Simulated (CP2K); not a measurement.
# SbAs under changes of volume

One of the cells (25.347 Å³/atom); the others are scaled copies at fixed shape and fractional positions:

```
Sb As
1.0
     4.29540    0.00000    0.00000
     2.40913    3.55621    0.00000
     2.40913    1.27785    3.31869
Sb As
1 1
Cartesian
  4.5568 2.4170 1.6593
  0.0000 0.0000 0.0000
```

Measurements of this composition are mostly on another form, of space group No. 160.

* Program: CP2K 2026.2
* Functional: PBE
* Potentials or basis: POTENTIAL_UZH Sb GTH-PBE-q5, As GTH-PBE-q5; TZVP-MOLOPT-PBE-GTH basis
* Density cutoff: 6123 eV
* k mesh: 8 × 8 × 8
* Occupations: fermi-dirac, width 0.05 eV
* Spin: no spin polarisation

| volume (Å³/atom) | energy over the lowest point (meV/atom) | pressure (GPa) |
| --- | --- | --- |
| 23.826 | 16.22 | 4.2 |
| 24.333 | 5.85 | 2.5 |
| 24.840 | ? | ? |
| 25.347 | 0.00 | -0.4 |
| 25.854 | 3.44 | -1.6 |
| 26.361 | 10.48 | -2.7 |
| 26.868 | 20.75 | -3.7 |

Task: What does the run at 24.840 Å³/atom give?

Result: Energy over the lowest point 0.63 meV/atom; pressure 0.9 GPa.

Worked out: A Birch-Murnaghan fit of order 3 (a polynomial in V^(-2/3)) to the other rows has its minimum at 25.17 Å³/atom with B0 = V·E''(V) = 66 GPa and B' = 4.9 at fixed shape and positions, which overstates the stiffness. It gives 0.64 meV/atom at 24.840 Å³/atom, against the run's 0.63, and -dE/dV = 0.9 GPa, against 0.9.

Energies are extrapolated to zero smearing.

Caveats: the basis of atomic orbitals isn't converged, which shifts pressures, moduli and gaps.

Cost: 7 timed runs behind this (PBE single point; inputs of 2 atoms) took 18 to 22 s of wall time each (median 20 s), on one thread of Arm Neoverse V1. Launch command: `OMP_NUM_THREADS=1 cp2k.psmp -i sbas_eos.inp -o sbas_eos.out`. The hosts were shared with other jobs, which can slow a run.
